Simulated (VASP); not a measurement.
The system is GaNi.

```
Ga Ni
1.0
     2.88600    0.00000    0.00000
     0.00000    2.88600    0.00000
     0.00000    0.00000    2.88600
Ga Ni
1 1
Direct
  0.00000 0.00000 0.00000
  0.50000 0.50000 0.50000
```

* Program: VASP 6.6.1
* Task: relaxation of cell and atoms
* Functional: PBE
* Potentials or basis: VASP PAW PBE potentials, release 64 (Ga_d, Ni)
* Cutoff: 600 eV
* k mesh: 14 × 14 × 14
* Occupations: gaussian, width 0.1 eV
* Spin: no spin polarisation

At the start: pressure 5.7 GPa; volume 12.02 Å³/atom.

**Question.** Where does the relaxation end?

**Answer.** Over 3 steps the energy falls by 7.2 meV/atom and the volume is 12.44 Å³/atom (+3.5 %); space group Pm-3m (No. 221, to 0.05 Å).

Step by step:
| step | energy change (eV) | largest force (eV/Å) | pressure (GPa) | volume (Å³) |
| --- | --- | --- | --- | --- |
| 1 | 0.0000 | 0.0000 | 5.73 | 24.04 |
| 2 | -0.0060 | 0.0000 | -3.84 | 25.57 |
| 3 | -0.0145 | 0.0000 | -0.05 | 24.88 |

Final structure:
```yaml
crystal:
  lattice:
    - [2.91932, 0.00000, 0.00000]
    - [0.00000, 2.91932, 0.00000]
    - [0.00000, 0.00000, 2.91932]
  atoms:
    - { symbol: Ga, position: [0.00000, 0.00000, 0.00000] }
    - { symbol: Ni, position: [0.50000, 0.50000, 0.50000] }
```

Cost: the PBE cell relaxation behind this (2 atoms in its input) took 29 s on one MPI rank of Intel Xeon 6975P-C (Granite Rapids). Launch command: `mpirun -np 1 vasp_std > vasp.out`. The host was shared, so the time is rough.
